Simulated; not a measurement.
MgV$_{2}$O$_{4}$ single point

The input, for the program (plane waves, PAW):

```yaml
crystal:
  lattice:
    - [0.0, 4.24745398, 4.24745398]
    - [4.24745398, 0.0, 4.24745398]
    - [4.24745398, 4.24745398, 0.0]
  atoms:
    - { symbol: Mg, position: [0.0, 0.0, 0.0] }
    - { symbol: Mg, position: [0.25, 0.25, 0.25] }
    - { symbol: V, position: [0.625, 0.625, 0.625] }
    - { symbol: V, position: [0.125, 0.625, 0.625] }
    - { symbol: V, position: [0.625, 0.625, 0.125] }
    - { symbol: V, position: [0.625, 0.125, 0.625] }
    - { symbol: O, position: [0.384, 0.384, 0.384] }
    - { symbol: O, position: [0.402, 0.866, 0.866] }
    - { symbol: O, position: [0.384, 0.384, 0.848] }
    - { symbol: O, position: [0.866, 0.402, 0.866] }
    - { symbol: O, position: [0.848, 0.384, 0.384] }
    - { symbol: O, position: [0.866, 0.866, 0.866] }
    - { symbol: O, position: [0.384, 0.848, 0.384] }
    - { symbol: O, position: [0.866, 0.866, 0.402] }
  symmetry: { detect: false, time_reversal: true }
kpoints:
  mp_grid: { grid: [5, 5, 5], shift: [0, 0, 0] }
  band_path:
    path:
      - [0.0, 0.0, 0.0]
      - [0.5, 0.0, 0.5]
      - [0.625, 0.25, 0.625]
      - [0.375, 0.375, 0.75]
      - [0.0, 0.0, 0.0]
      - [0.5, 0.5, 0.5]
      - [0.5, 0.25, 0.75]
      - [0.5, 0.0, 0.5]
    npoints: 8
magnetization:
  spin_polarized: true
scf:
  occupations: { method: cold, width: 0.0147 }
  lower_state_search: "off"
  max_iter: 200
hamiltonian:
  pseudopotentials: { kind: paw }
  xc: pbe
  hubbard:
    projectors: all-electron-ortho-atomic
    sites: [{ species: V, l: d, u_eff: 3.29 }]
basis:
  ecutwfc: 420
  fft_grid_basis: typed
output:
  forces: true
  stress: true
  eigenvalues: true
  bader: true
  populations: true
  elf: true
  write_potential: true
  volumetric_format: npy
  dos:
    e_range: [-12, 8]
    de: 0.05
    projected: { site_lists: { Mg: [Mg], O: [O], V: [V] } }
checkpoint:
  read: saved_state
```

The saved state is an earlier solution for the same cell, perhaps on another mesh. Magnetic state (reached from a saved solution, and it need not be the lowest): V3 up, V4 down, V5 down, V6 up.

Output (shortened):

```
Mg: projections on atomic orbitals take those of the free atom [He] 2s2 2p6 3s2, of charge +0.00 (hamiltonian.pseudopotentials.projection_atoms); the dataset's partial waves leave at most 2.0e-8 of an orbital's norm unspanned inside its sphere
V: projections on atomic orbitals take those of the free atom [Ne] 3s2 3p6 3d3 4s2, of charge +0.00 (hamiltonian.pseudopotentials.projection_atoms); the dataset's partial waves leave at most 5.8e-7 of an orbital's norm unspanned inside its sphere
O: projections on atomic orbitals take those of the free atom [He] 2s2 2p4, of charge +0.00 (hamiltonian.pseudopotentials.projection_atoms); the dataset's partial waves leave at most 1.9e-8 of an orbital's norm unspanned inside its sphere
band count auto-derived: 80 (N_el = 120.0; filled up to band 60; 74 by the electrons, moments and atoms)
Pseudopotentials: kind: paw
Pseudopotential: Mg, paw, valence charge 10, recommended cutoff 420 eV (normal), Mg.paw
Pseudopotential: V, paw, valence charge 13, recommended cutoff 420 eV (normal), V.paw
Pseudopotential: O, paw, valence charge 6, recommended cutoff 420 eV (normal), O.paw
Functional definition: PBE
  exchange = pbe_x(kappa = kappa, mu = beta*pi^2/3)
  correlation = pbe_c(beta = beta)
Crystal: 14 atoms, lattice volume = 153.255 Å³
Basis set: ecut = 420 eV, 2975 PW (Γ), exchange–correlation on 90×90×90 points (8 copies of the dense FFT grid, shifted against one another)
Bands: 80, of which v1, the nominal top of the filled ones, is band 60 counted from 1 (59 counted from 0)
Symmetry: 1 space group operations
k-points: 63 of 125 (time reversal used)
Initial density: read from a saved state, or passed on in memory by an earlier SCF of this step, an earlier step, the calling program or the single point that the run made first
Functional: x = pbe(κ = 0.804, μ = 0.2195), c = pbe(β = 0.0667)
SCF iter   1: F=—  Δρ=7.56e-3  dr2=1.05e-2  dr2_m=4.41e-2  M=0.000 μB ∫|m|=8.160 μB
SCF iter   2: F=—  S|Δr|=    0.00e0  Δρ=5.34e-3  dr2=5.17e-3  dr2_m=2.18e-2  M=0.000 μB ∫|m|=8.161 μB
SCF iter   3: F=—  S|Δr|=    0.00e0  Δρ=2.25e-4  dr2=1.71e-4  dr2_m=1.59e-5  M=0.000 μB ∫|m|=8.161 μB
SCF iter   4: F=—  S|Δr|=    0.00e0  Δρ=9.22e-5  dr2=2.62e-5  dr2_m=3.67e-6  M=0.000 μB ∫|m|=8.162 μB
SCF iter   5: F=—  S|Δr|=    0.00e0  Δρ=5.12e-5  dr2=1.10e-5  dr2_m=5.51e-7  M=0.000 μB ∫|m|=8.161 μB
SCF iter   6: F=—  S|Δr|=    0.00e0  Δρ=1.85e-5  dr2=1.55e-6  dr2_m=8.76e-8  M=0.000 μB ∫|m|=8.161 μB
SCF iter   7: F=—  S|Δr|=    0.00e0  Δρ=1.05e-5  dr2=3.26e-7  dr2_m=3.82e-8  M=0.000 μB ∫|m|=8.161 μB
SCF iter   8: F=—  S|Δr|=    0.00e0  Δρ=9.39e-6  dr2=1.90e-7  dr2_m=3.26e-8  M=0.000 μB ∫|m|=8.161 μB
SCF iter   9: F=—  S|Δr|=    0.00e0  Δρ=8.02e-6  dr2=1.28e-7  dr2_m=2.57e-8  M=0.000 μB ∫|m|=8.161 μB
SCF iter  10: F=—  S|Δr|=    0.00e0  Δρ=6.65e-6  dr2=9.30e-8  dr2_m=1.99e-8  M=0.000 μB ∫|m|=8.161 μB
SCF iter  11: F=-20042.1847 eV  S|Δr|=    0.00e0  Δρ=5.38e-6  dr2=7.04e-8  dr2_m=1.13e-8  M=0.000 μB ∫|m|=8.161 μB
Magnetization: 0.0000 μB (60.0000 up, 60.0000 down)
Absolute magnetization: 8.1767 μB (∫|ρ↑−ρ↓|, with the PAW one-centre terms)
Spin contamination: 3.9683 ħ² per cell (⟨S²⟩ above its minimum at these occupations)
Per-site moments (μB) at R_I (Å): [(-1.068e-6, 0.8133), (-1.068e-6, 0.8133), (1.5479, 0.8457), (-1.5477, 0.8457), (-1.5534, 0.8457), (1.5533, 0.8457), (0.0164, 0.8133), (-0.0167, 0.8133), (0.0045, 0.8133), (-0.0042, 0.8133), (-0.0167, 0.8133), (0.0164, 0.8133), (-0.0042, 0.8133), (0.0045, 0.8133)]
Free energy (F): -20042.1847 eV
Harris-Foulkes:  -20042.1847 eV  (|F-HF|=1.27e-8)
Internal energy: -20042.1847 eV  (E = F + TS)
E sigma→0 (E₀):  -20042.1847 eV
Fermi energy:    10.5577 eV
--- Forces (eV/Å), atoms counted from 1 ---
  atom   1  Mg     0.0129     0.0000     0.0009
  atom   2  Mg    -0.0129     0.0000    -0.0009
  atom   3  V      0.0000     0.0000     0.0000
  atom   4  V      0.0000     0.0000     0.0000
  atom   5  V      0.0000     0.0000     0.0000
  atom   6  V      0.0000     0.0000     0.0000
  atom   7  O      0.1998    -0.0476     0.3689
  atom   8  O     -0.2058    -0.0544     0.3664
  atom   9  O     -0.1886    -0.1512     0.0544
  atom  10  O      0.1925    -0.1455     0.0540
  atom  11  O      0.2058     0.0544    -0.3664
  atom  12  O     -0.1998     0.0476    -0.3689
  atom  13  O     -0.1925     0.1455    -0.0540
  atom  14  O      0.1886     0.1512    -0.0544
--- Stress (GPa, compression-positive) ---
        0.8185       0.0004       0.0021
        0.0004       3.6427      -0.2351
        0.0021      -0.2352       0.6589
  P = ⅓ Tr σ = 1.7067 GPa (17.067 kbar)
--- Löwdin populations: 14 sites ---
  site symbol       q [e]    m [muB]
     0     Mg      8.4154     0.0000
     1     Mg      8.4154     0.0000
     2      V     11.6703     1.9418
     3      V     11.6703    -1.9415
     4      V     11.6779    -1.9526
     5      V     11.6779     1.9524
     6      O      6.9820     0.0203
     7      O      6.9821    -0.0206
     8      O      6.9868     0.0045
     9      O      6.9869    -0.0041
    10      O      6.9821    -0.0206
    11      O      6.9820     0.0203
    12      O      6.9869    -0.0041
    13      O      6.9868     0.0045
  spilling = 0.0050 (of n_electrons = 120.0000)
--- Bader charges: 14 sites ---
  site symbol  charge [e]  shift [e]    m [muB]
     0     Mg      1.7235     0.0058     0.0000
     1     Mg      1.7235     0.0058     0.0000
     2      V      1.9070     0.0003     1.8257
     3      V      1.9070     0.0003    -1.8256
     4      V      1.9005     0.0003    -1.8353
     5      V      1.9005     0.0003     1.8352
     6      O     -1.3811     0.0013     0.0033
     7      O     -1.3812     0.0013    -0.0038
     8      O     -1.3843     0.0013     0.0289
     9      O     -1.3844     0.0013    -0.0285
    10      O     -1.3812     0.0013    -0.0038
    11      O     -1.3811     0.0013     0.0033
    12      O     -1.3844     0.0013    -0.0285
    13      O     -1.3843     0.0013     0.0289
```

Origin: a database entry at a rescaled volume.

The run behind this (14 atoms in its input) needed 4.4 min of wall time on 2 threads (processor not recorded). The program was a development build.
